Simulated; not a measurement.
**Response of K to small distortions**

```
CELL_PARAMETERS angstrom
0.00000 3.39187 3.39187
3.39187 0.00000 3.39187
3.39187 3.39187 0.00000
ATOMIC_POSITIONS crystal
K 0.00000 0.00000 0.00000
```

The cell is the one relaxed in the Materials Project (mp-10157), not relaxed further here; entries there can be hypothetical.

These are results of an electronic-structure code, DFT, r2SCAN, all-electron LAPW, scalar-relativistic, not measurements.

The runs use a Γ-centred 11×11×11 k mesh, Fermi–Dirac smearing of 0.05 eV, basis error target 1 meV/atom, no spin polarisation.

The unchanged cell is at -0.05 GPa, so energy changes include a term −P ΔV where the volume moves.

In a metal, stresses and small energies carry noise from the k mesh.

x, y and z are the Cartesian axes of the cell as listed; fractional coordinates follow a strain, and an engineering shear is twice the off-diagonal strain component.

With equal xy, yz and zx engineering shear strains of -4 %: energy change +2 meV/atom; stress change (xx, yy, zz, yz, xz, xy) 0.01, 0.01, 0.01, 0.08, 0.08, 0.08 GPa, compression positive.

(1) With this change (equal xy, yz and zx engineering shear strains of +2 %), what becomes of the energy and stress?

Answers

(1) Energy change under 1 meV/atom; stress change (xx, yy, zz, yz, xz, xy) 0.00, 0.00, 0.00, -0.05, -0.05, -0.05 GPa, compression positive.

Cost: 3 timed runs behind this needed 2.8 to 3.1 s of wall time each, on one thread of Intel Xeon Platinum 8488C (Sapphire Rapids), where recorded. Launch command: `dft run input.yaml --threads 1 --pin off --max-ram 2048MiB --backend cpu --events-out ev --progress --plain --runs-dir out`. Some hosts were shared, and the program was a development build.
